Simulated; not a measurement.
## Random displacements in CdTe

All numbers below come from an electronic-structure code, DFT PBEsol, scalar-relativistic, plane waves, PAW. Settings: plane waves to 420 eV, k-mesh 4×4×4 (Γ-centred), Gaussian smearing 0.05 eV. Spin–orbit coupling is left out, which matters for the heavy elements here. No spin polarisation. Energies are free energies at this smearing, counted from the undisturbed cell; pressure is positive in compression.

The starting cell (relaxed at this level):

```
CELL_PARAMETERS angstrom
6.48934 0.00000 0.00000
0.00000 -6.48934 0.00000
0.00000 0.00000 -6.48934
ATOMIC_POSITIONS crystal
Cd 0.00000 0.00000 0.00000
Cd 0.50000 0.50000 0.00000
Cd 0.50000 0.00000 0.50000
Cd 0.00000 0.50000 0.50000
Te 0.75000 0.75000 0.75000
Te 0.25000 0.25000 0.75000
Te 0.25000 0.75000 0.25000
Te 0.75000 0.25000 0.25000
```

After a displacement of all atoms with no net shift, the run gives ΔE = 13.9 meV/atom; stress (xx, yy, zz, yz, xz, xy; compression positive) (0.13, 0.21, 0.19, 0.10, -0.17, 0.07) GPa; gap on the mesh 0.63 eV.

```csv
atom,Fx (eV/Å),Fy,Fz
Cd1,0.545,-0.185,0.029
Cd2,-0.001,0.106,0.125
Cd3,-0.204,-0.047,-0.299
Cd4,-0.268,-0.100,0.228
Te5,-0.476,0.154,0.489
Te6,0.496,0.596,-0.147
Te7,0.037,-0.173,-0.073
Te8,-0.129,-0.351,-0.352
```

Problem. Which displacements (Å, in the unstrained cell) and strain were applied?

Solution.
```tsv
atom	ux	uy	uz
Cd1	-0.06	0.04	-0.01
Cd2	-0.03	-0.03	-0.02
Cd3	0.07	0.00	0.03
Cd4	0.02	0.02	0.00
Te5	0.06	0.01	-0.05
Te6	-0.06	-0.06	0.00
Te7	-0.01	0.00	-0.02
Te8	0.01	0.02	0.07
```
The cell is not strained.

Cost: 1 run of about 0.42 core-minutes, on AMD EPYC 9R45 (Zen 5) (shared hosts).